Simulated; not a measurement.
# SnI4 (Pa-3): seeking the equilibrium cell

Aim: the volume at which the pressure of SnI4 (Pa-3) vanishes.

Method: DFT PBE, scalar-relativistic, plane waves, PAW.

The runs add the D3(BJ) dispersion term to the functional named.

## Step 1: The starting structure

Symmetry: Pa-3, No. 205, cubic system. Conventional cell: a = 12.616 Å, b = 12.616 Å, c = 12.616 Å, α = 90.00°, β = 90.00°, γ = 90.00°. Sn (site symmetry 3) is surrounded by 4 I at 2.69 Å. Around I (site symmetry 3) lie 1 Sn at 2.69 Å. I (site symmetry 1) is surrounded by 1 Sn at 2.69 Å.

As a file:

```cif
data_structure
_symmetry_space_group_name_H-M 'Pa-3'
_symmetry_Int_Tables_number 205
_cell_length_a 12.6159
_cell_length_b 12.6159
_cell_length_c 12.6159
_cell_angle_alpha 90.000
_cell_angle_beta 90.000
_cell_angle_gamma 90.000
_cell_volume 2007.94
loop_
_atom_site_label
_atom_site_type_symbol
_atom_site_symmetry_multiplicity
_atom_site_Wyckoff_symbol
_atom_site_fract_x
_atom_site_fract_y
_atom_site_fract_z
_atom_site_occupancy
Sn1 Sn 8 c 0.13170 0.13170 0.13170 1
I1 I 8 c 0.25461 0.25461 0.25461 1
I2 I 24 d 0.01338 0.00412 0.25516 1
```

## Step 2: First run, at the start cell

input.yaml reads:

```yaml
crystal:
  lattice:
    - [12.61586996, 0.0, 0.0]
    - [0.0, 12.61586996, 0.0]
    - [0.0, 0.0, 12.61586996]
  atoms:
    - { symbol: Sn, position: [0.1317022, 0.1317022, 0.1317022] }
    - { symbol: Sn, position: [0.3682978, 0.8682978, 0.6317022] }
    - { symbol: Sn, position: [0.6317022, 0.3682978, 0.8682978] }
    - { symbol: Sn, position: [0.8682978, 0.6317022, 0.3682978] }
    - { symbol: Sn, position: [0.8682978, 0.8682978, 0.8682978] }
    - { symbol: Sn, position: [0.6317022, 0.1317022, 0.3682978] }
    - { symbol: Sn, position: [0.3682978, 0.6317022, 0.1317022] }
    - { symbol: Sn, position: [0.1317022, 0.3682978, 0.6317022] }
    - { symbol: I, position: [0.25461201, 0.25461201, 0.25461201] }
    - { symbol: I, position: [0.24538799, 0.74538799, 0.75461201] }
    - { symbol: I, position: [0.75461201, 0.24538799, 0.74538799] }
    - { symbol: I, position: [0.74538799, 0.75461201, 0.24538799] }
    - { symbol: I, position: [0.74538799, 0.74538799, 0.74538799] }
    - { symbol: I, position: [0.75461201, 0.25461201, 0.24538799] }
    - { symbol: I, position: [0.24538799, 0.75461201, 0.25461201] }
    - { symbol: I, position: [0.25461201, 0.24538799, 0.75461201] }
    - { symbol: I, position: [0.01337863, 0.00411796, 0.2551588] }
    - { symbol: I, position: [0.2551588, 0.01337863, 0.00411796] }
    - { symbol: I, position: [0.00411796, 0.2551588, 0.01337863] }
    - { symbol: I, position: [0.49588204, 0.7448412, 0.51337863] }
    - { symbol: I, position: [0.7551588, 0.48662137, 0.99588204] }
    - { symbol: I, position: [0.99588204, 0.7551588, 0.48662137] }
    - { symbol: I, position: [0.2448412, 0.98662137, 0.50411796] }
    - { symbol: I, position: [0.7448412, 0.51337863, 0.49588204] }
    - { symbol: I, position: [0.50411796, 0.2448412, 0.98662137] }
    - { symbol: I, position: [0.51337863, 0.49588204, 0.7448412] }
    - { symbol: I, position: [0.98662137, 0.50411796, 0.2448412] }
    - { symbol: I, position: [0.48662137, 0.99588204, 0.7551588] }
    - { symbol: I, position: [0.98662137, 0.99588204, 0.7448412] }
    - { symbol: I, position: [0.7448412, 0.98662137, 0.99588204] }
    - { symbol: I, position: [0.99588204, 0.7448412, 0.98662137] }
    - { symbol: I, position: [0.50411796, 0.2551588, 0.48662137] }
    - { symbol: I, position: [0.2448412, 0.51337863, 0.00411796] }
    - { symbol: I, position: [0.00411796, 0.2448412, 0.51337863] }
    - { symbol: I, position: [0.7551588, 0.01337863, 0.49588204] }
    - { symbol: I, position: [0.2551588, 0.48662137, 0.50411796] }
    - { symbol: I, position: [0.49588204, 0.7551588, 0.01337863] }
    - { symbol: I, position: [0.48662137, 0.50411796, 0.2551588] }
    - { symbol: I, position: [0.01337863, 0.49588204, 0.7551588] }
    - { symbol: I, position: [0.51337863, 0.00411796, 0.2448412] }
basis:
  ecutwfc: 420
  ecutrho_ratio: 4
kpoints:
  mp_grid: { grid: [2, 2, 2] }
hamiltonian:
  xc: pbe
  dispersion: d3bj
  pseudopotentials: { kind: paw, frozen_core: stored }
scf:
  occupations: { method: gaussian, width: 0.05 }
output:
  forces: true
  stress: true
  eigenvalues: true
relax:
  f_tol: 0.01
  max_steps: 60
  cell: { stress_tol: 0.04 }
```

The run is started by

```sh
$ dft run input.yaml --threads 8 --pin off --max-ram 22528MiB --backend cpu --events-out ev --progress --plain --runs-dir out
```

What it wrote:

```text
Warning: RAYON_NUM_THREADS=8 ignored (pool sized by the plan → 8); use --threads N
Engine: dft, x86_64-unknown-linux-gnu
Pseudopotentials: kind: paw
Pseudopotential: Sn, paw, valence charge 14, recommended cutoff 420 eV (normal), Sn.paw
Pseudopotential: I, paw, valence charge 17, recommended cutoff 420 eV (normal), I.paw
Functional definition: PBE
  parameter kappa = 0.804
  parameter beta = 0.06672455060314922
  exchange = pbe_x(kappa = kappa, mu = beta*pi^2/3)
  correlation = pbe_c(beta = beta)
Crystal: 40 atoms, lattice volume = 2007.944 Å³
Basis set: ecut = 420 eV, 39127 PW (Γ), exchange–correlation on 180×180×180 points (8 copies of the dense FFT grid, shifted against one another)
Bands: 394, of which v1, the nominal top of the filled ones, is band 328 counted from 1 (327 counted from 0)
Symmetry: 24 space group operations
Space group: Pa-3 (ITA 205), of the structure as read, at distance tolerance 1.3e-4 Å
k-points: 4 of 8
Non-local potential: Sn, projectors of the file, l = 0: 2, l = 1: 2, l = 2: 2, l = 3: 2
Non-local potential: I, projectors of the file, l = 0: 2, l = 1: 2, l = 2: 2, l = 3: 2
PAW form: soft (Blöchl's): semilocal exchange-correlation on the pseudo side does not see the compensation charge
PAW one-centre angular grid: Sn, 590 points (default); XC on 64 Gauss nodes
PAW one-centre angular grid: I, 590 points (default); XC on 64 Gauss nodes
Initial density: superposition of atomic densities (neutral atoms: chi_scale 0, normalization atom), corrected by the library's trained network
Initial wavefunctions: pseudopotential atomic-orbital guess
Functional: x = pbe(κ = 0.804, μ = 0.2195149727645171), c = pbe(β = 0.06672455060314922)
SCF iter   1: F=—  HF=-288630.833313 eV  |F-HF|=—  |Δ(HF+E_count)|=         —  Δρ=8.20e-4  dr2=1.79e-2  ethr=1.77e-3  ⟨swp⟩=7.0  Hψ=6427  notcnv=0  defer=123
preconditioner: auto → Resta (q_TF=auto, 2.264 Å⁻¹)  ε∞=2.9  [insulator: Δε(μ)=2.036 eV  Ē_g=9.613 eV  σ=0.050 eV  W_gap=1.00  n_scr=388 (ndim 8)  ℏωp=13.3 eV  f_vac=0.214  D(μ)=0.00/eV (n_scr^D=0)  ε∞_Penn≈2.9]
SCF iter   2: F=—  HF=-288630.818802 eV  |F-HF|=—  |Δ(HF+E_count)|=   1.45e-2  Δρ=4.53e-4  dr2=3.55e-3  ethr=2.73e-6  ⟨swp⟩=3.0  Hψ=3799  notcnv=0  defer=201
SCF iter   3: F=—  HF=-288630.821157 eV  |F-HF|=—  |Δ(HF+E_count)|=   2.35e-3  Δρ=1.99e-4  dr2=7.95e-4  ethr=5.42e-7  ⟨swp⟩=2.0  Hψ=2016  notcnv=0  defer=201
SCF iter   4: F=—  HF=-288630.822812 eV  |F-HF|=—  |Δ(HF+E_count)|=   1.66e-3  Δρ=5.43e-5  dr2=8.95e-5  ethr=1.21e-7  ⟨swp⟩=2.0  Hψ=2016  notcnv=0  defer=201
SCF iter   5: F=—  HF=-288630.822826 eV  |F-HF|=—  |Δ(HF+E_count)|=   1.42e-5  Δρ=1.62e-5  dr2=1.44e-5  ethr=1.36e-8  ⟨swp⟩=2.0  Hψ=2016  notcnv=0  defer=201
SCF iter   6: F=—  HF=-288630.822832 eV  |F-HF|=—  |Δ(HF+E_count)|=   5.64e-6  Δρ=5.66e-6  dr2=7.33e-7  ethr=2.19e-9  ⟨swp⟩=3.0  Hψ=2729  notcnv=0  defer=201
SCF iter   7: F=-288630.822834 eV  HF=-288630.822834 eV  |F-HF|=1.23e-7  |Δ(HF+E_count)|=   1.63e-6  Δρ=1.49e-6  dr2=5.30e-8  ethr=1.52e-11  ⟨swp⟩=18.5  Hψ=10688  notcnv=0
SCF 1 converged in 7 iterations: F = -288630.822834 eV  dr2 = 5.30e-8
relax step   1: F+E_penalty+E_count = -288630.82283382 eV  Δ(F+E_penalty+E_count) = +0.000e0 eV  max|allowed force component| = 1.180e-1 eV/Å  Δτ_max = 0.0000 Å  P = -0.160 GPa  Ω = 2007.944 Å³  (7 SCF iters, dr2 threshold 1.00e-7 eV, accepted)
[... 14 lines left out ...]
relax step   2: F+E_penalty+E_count = -288631.40709760 eV  Δ(F+E_penalty+E_count) = -5.843e-1 eV  max|allowed force component| = 4.352e-2 eV/Å  Δτ_max = 0.1560 Å  P = +0.044 GPa  Ω = 1756.729 Å³  energy of the carried Pulay correction = +3.083e-2 eV  (7 SCF iters, dr2 threshold 8.70e-7 eV, accepted)
[... 30 lines left out ...]
relax step   4: F+E_penalty+E_count = -288631.44800629 eV  Δ(F+E_penalty+E_count) = -4.091e-2 eV  max|allowed force component| = 4.260e-2 eV/Å  Δτ_max = 0.0934 Å  P = +0.037 GPa  Ω = 1761.403 Å³  energy of the carried Pulay correction = +3.022e-2 eV  (11 SCF iters, accepted)
[... 24 lines left out ...]
relax step   6: F+E_penalty+E_count = -288631.46068262 eV  Δ(F+E_penalty+E_count) = -3.413e-3 eV  max|allowed force component| = 1.707e-2 eV/Å  Δτ_max = 0.0115 Å  P = -0.001 GPa  Ω = 1763.873 Å³  energy of the carried Pulay correction = +2.990e-2 eV  (7 SCF iters, dr2 threshold 1.68e-8 eV, accepted)
[... 22 lines left out ...]
relax step   8: F+E_penalty+E_count = -288631.43482609 eV  Δ(F+E_penalty+E_count) = +2.678e-2 eV  max|allowed force component| = 6.205e-3 eV/Å  Δτ_max = 0.0000 Å  P = -0.005 GPa  Ω = 1761.711 Å³  stress off target by 5.05e-3 GPa  SCF on the basis re-selected at this cell (its energy is not comparable with the rows above)  (6 SCF iters)
[... 1 line left out ...]
SCF converged after 6 iterations
Free energy (F): -288631.434826 eV
Harris-Foulkes:  -288631.434826 eV  (|F-HF|=5.82e-11)
Internal energy: -288631.434826 eV  (E = F + TS)
E sigma→0 (E₀):  -288631.434826 eV
Fermi energy:    4.827218 eV
--- Per-component energies (eV) ---
  E_band       = -14215.515347
  E_kinetic    = 7519.284227
  E_local      = -78743.601528  (includes V_loc(G=0)·N_el)
  E_nonlocal   = -3167.320599
  E_hartree    = 40606.657515
  E_xc         = -7133.268450
  E_vxc        = -4850.302967  (∫ρ·V_xc dr)
  E_paw        = -187222.841671  (= ΣΔE_a)
  E_vpaw       = -16186.888345  (= ΣTr[D̂ρ^β])
  E_aug_tail   = -0.000209  (compensation charges beyond the density's cutoff)
  E_ewald      = -60479.158037
  E_disp       = -11.186075  (pairwise vdW)
  E_smearing   = -0.000000  (= −TS)
  E_closure    = -0.000000  (closes the sum)
  Σ components = -288631.434826   (vs F -288631.434826, Δ=0.00e0)
--- Forces (eV/Å), atoms counted from 1 ---
  atom   1  Sn    -0.00620498    -0.00620498    -0.00620498
  atom   2  Sn     0.00620498     0.00620498    -0.00620498
  atom   3  Sn    -0.00620498     0.00620498     0.00620498
  atom   4  Sn     0.00620498    -0.00620498     0.00620498
  atom   5  Sn     0.00620498     0.00620498     0.00620498
  atom   6  Sn    -0.00620498    -0.00620498     0.00620498
  atom   7  Sn     0.00620498    -0.00620498    -0.00620498
  atom   8  Sn    -0.00620498     0.00620498    -0.00620498
  atom   9  I      0.00476710     0.00476710     0.00476710
  atom  10  I     -0.00476710    -0.00476710     0.00476710
  atom  11  I      0.00476710    -0.00476710    -0.00476710
  atom  12  I     -0.00476710     0.00476710    -0.00476710
  atom  13  I     -0.00476710    -0.00476710    -0.00476710
  atom  14  I      0.00476710     0.00476710    -0.00476710
  atom  15  I     -0.00476710     0.00476710     0.00476710
  atom  16  I      0.00476710    -0.00476710     0.00476710
  atom  17  I      0.00190786     0.00272922    -0.00063295
  atom  18  I     -0.00063295     0.00190786     0.00272922
  atom  19  I      0.00272922    -0.00063295     0.00190786
  atom  20  I     -0.00272922     0.00063295     0.00190786
  atom  21  I     -0.00063295    -0.00190786    -0.00272922
  atom  22  I     -0.00272922    -0.00063295    -0.00190786
  atom  23  I      0.00063295    -0.00190786     0.00272922
  atom  24  I      0.00063295     0.00190786    -0.00272922
  atom  25  I      0.00272922     0.00063295    -0.00190786
  atom  26  I      0.00190786    -0.00272922     0.00063295
  atom  27  I     -0.00190786     0.00272922     0.00063295
  atom  28  I     -0.00190786    -0.00272922    -0.00063295
  atom  29  I     -0.00190786    -0.00272922     0.00063295
  atom  30  I      0.00063295    -0.00190786    -0.00272922
  atom  31  I     -0.00272922     0.00063295    -0.00190786
  atom  32  I      0.00272922    -0.00063295    -0.00190786
  atom  33  I      0.00063295     0.00190786     0.00272922
  atom  34  I      0.00272922     0.00063295     0.00190786
  atom  35  I     -0.00063295     0.00190786    -0.00272922
  atom  36  I     -0.00063295    -0.00190786     0.00272922
  atom  37  I     -0.00272922    -0.00063295     0.00190786
  atom  38  I     -0.00190786     0.00272922    -0.00063295
  atom  39  I      0.00190786    -0.00272922    -0.00063295
  atom  40  I      0.00190786     0.00272922     0.00063295
  max |Σ_I F_I| component: 5.85e-18 eV/Å
--- Stress (GPa, compression-positive) ---
       -0.005049       0.000000      -0.000000
        0.000000      -0.005049      -0.000000
       -0.000000      -0.000000      -0.005049
  P = ⅓ Tr σ = -0.0050 GPa (-0.050 kbar)
--- Band table (eV) ---
[... 4 lines left out ...]
--- Relaxed structure (7 steps of the walk, 6 accepted, 1 SCFs on fresh bases) ---
  F+E_penalty+E_count = -288631.43482609 eV   max|allowed force component| = 6.205e-3 eV/Å   (the final SCF, on the basis selected at the relaxed cell)
  cell:  # Å, volume = 1761.7114 Å³
    - [12.077533534837732, -2.407412430484045e-34, 4.140749380432557e-33]
    - [-2.407412430484045e-34, 12.077533534837732, 0.0]
    - [4.076551715619649e-33, 0.0, 12.077533534837732]
  atoms:
    - { symbol: Sn, position: [0.12740316765740572, 0.12740316765740572, 0.12740316765740572] }
    - { symbol: Sn, position: [0.37259683234259416, 0.8725968323425941, 0.6274031676574058] }
    - { symbol: Sn, position: [0.6274031676574058, 0.37259683234259416, 0.8725968323425941] }
    - { symbol: Sn, position: [0.8725968323425941, 0.6274031676574058, 0.37259683234259416] }
    - { symbol: Sn, position: [0.8725968323425941, 0.8725968323425941, 0.8725968323425941] }
    - { symbol: Sn, position: [0.6274031676574058, 0.12740316765740572, 0.37259683234259416] }
    - { symbol: Sn, position: [0.37259683234259416, 0.6274031676574058, 0.12740316765740572] }
    - { symbol: Sn, position: [0.12740316765740572, 0.37259683234259416, 0.6274031676574058] }
    - { symbol: I, position: [0.2565537738878116, 0.2565537738878116, 0.2565537738878116] }
    - { symbol: I, position: [0.24344622611218839, 0.7434462261121885, 0.7565537738878114] }
    - { symbol: I, position: [0.7565537738878114, 0.24344622611218839, 0.7434462261121885] }
    - { symbol: I, position: [0.7434462261121885, 0.7565537738878114, 0.24344622611218839] }
    - { symbol: I, position: [0.7434462261121885, 0.7434462261121885, 0.7434462261121885] }
    - { symbol: I, position: [0.7565537738878114, 0.2565537738878116, 0.24344622611218839] }
    - { symbol: I, position: [0.24344622611218839, 0.7565537738878114, 0.2565537738878116] }
    - { symbol: I, position: [0.2565537738878116, 0.24344622611218839, 0.7565537738878114] }
    - { symbol: I, position: [0.0013830099227392233, -0.004423957913206652, 0.25794975943835474] }
    - { symbol: I, position: [0.25794975943835474, 0.001383009922739224, -0.004423957913206652] }
    - { symbol: I, position: [-0.004423957913206654, 0.25794975943835474, 0.0013830099227392216] }
    - { symbol: I, position: [0.5044239579132065, 0.7420502405616453, 0.501383009922739] }
    - { symbol: I, position: [0.7579497594383545, 0.4986169900772608, 1.0044239579132068] }
    - { symbol: I, position: [1.0044239579132068, 0.7579497594383545, 0.4986169900772608] }
    - { symbol: I, position: [0.2420502405616452, 0.9986169900772607, 0.4955760420867934] }
    - { symbol: I, position: [0.7420502405616453, 0.501383009922739, 0.5044239579132065] }
    - { symbol: I, position: [0.4955760420867934, 0.24205024056164526, 0.9986169900772607] }
    - { symbol: I, position: [0.501383009922739, 0.5044239579132065, 0.7420502405616453] }
    - { symbol: I, position: [0.9986169900772607, 0.4955760420867934, 0.2420502405616452] }
    - { symbol: I, position: [0.4986169900772608, 1.0044239579132068, 0.7579497594383545] }
    - { symbol: I, position: [0.9986169900772607, 1.0044239579132068, 0.7420502405616453] }
    - { symbol: I, position: [0.7420502405616453, 0.9986169900772607, 1.0044239579132068] }
    - { symbol: I, position: [1.0044239579132068, 0.7420502405616453, 0.9986169900772607] }
    - { symbol: I, position: [0.4955760420867934, 0.25794975943835474, 0.4986169900772608] }
    - { symbol: I, position: [0.24205024056164526, 0.501383009922739, -0.004423957913206652] }
    - { symbol: I, position: [-0.0044239579132066545, 0.24205024056164526, 0.501383009922739] }
    - { symbol: I, position: [0.7579497594383545, 0.001383009922739224, 0.5044239579132065] }
    - { symbol: I, position: [0.25794975943835474, 0.4986169900772608, 0.4955760420867934] }
    - { symbol: I, position: [0.5044239579132065, 0.7579497594383545, 0.001383009922739224] }
    - { symbol: I, position: [0.4986169900772608, 0.4955760420867934, 0.25794975943835474] }
    - { symbol: I, position: [0.0013830099227392252, 0.5044239579132065, 0.7579497594383545] }
    - { symbol: I, position: [0.501383009922739, -0.004423957913206654, 0.24205024056164526] }
```

It took 13 min on 8 threads of Intel Xeon at 2.50GHz (Skylake/Cascade Lake), shared host; peak memory 12 GiB.

Relaxation path:

```tsv
step	energy from step 1 (meV/atom)	largest force component (eV/Å)	pressure (GPa)	volume (Å³/atom)
1	0.0	0.118	-0.16	50.199
2	-14.6	0.044	0.04	43.918
3	-11.4	0.091	-0.02	43.692
4	-15.6	0.043	0.04	44.035
5	-15.9	0.016	-0.01	44.185
6	-15.9	0.017	0.00	44.097
7	-16.0	0.006	0.00	44.043
8	-15.3	0.006	-0.01	44.043
```

Step 1 is the start. Step 3 was tried and not accepted. Step 8 repeats the geometry before it on a plane-wave basis chosen anew for the final cell, which shifts the energy by +0.7 meV/atom.

Read off: volume 44.043 Å³/atom, pressure -0.01 GPa, gap on the mesh 1.70 eV.

[end of part 1 of 2]
